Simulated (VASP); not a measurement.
# YbSb: single point with PBE

YbSb:

```
Yb Sb
1.0
     0.00000    2.96100    2.96100
     2.96100    0.00000    2.96100
     2.96100    2.96100    0.00000
Yb Sb
1 1
Cartesian
  0.0000 0.0000 0.0000
  2.9610 2.9610 2.9610
```

- Program: VASP 6.6.1
- Task: single point
- Functional: PBE
- Potentials or basis: VASP PAW PBE potentials, release 64 (Yb, Sb)
- Cutoff: 520 eV
- k mesh: 10 × 10 × 10
- Occupations: fermi-dirac, width 0.08 eV
- Spin: no spin polarisation

| Quantity | Value |
| --- | --- |
| Pressure | 9.4 GPa |
| Band gap on the k mesh | none (metal or under the smearing width) |

Levels at points of the mesh, in eV from the Fermi level:
| k point | band 13 | band 14 | band 15 | band 16 | band 17 | band 18 |
| --- | --- | --- | --- | --- | --- | --- |
| (0.00, 0.00, 0.00) | 1.94 | 1.94 | 1.94 | 2.48 | 2.48 | 2.48 |
| (0.50, 0.00, 0.00) | -0.44 | -0.40 | -0.38 | 4.49 | 4.94 | 5.09 |
| (0.50, 0.50, 0.00) | -0.37 | 0.36 | 0.36 | 0.42 | 3.46 | 4.69 |

Run time: 44 s on 1 thread of Intel(R) Xeon(R) 6975P-C (Granite Rapids), with other jobs on the host, peak memory 0.22 GiB.

Caveat: without U or exact exchange the f levels are misplaced, which can shift volumes. Spin-orbit coupling is left out, which matters for the levels of Sb, Yb.
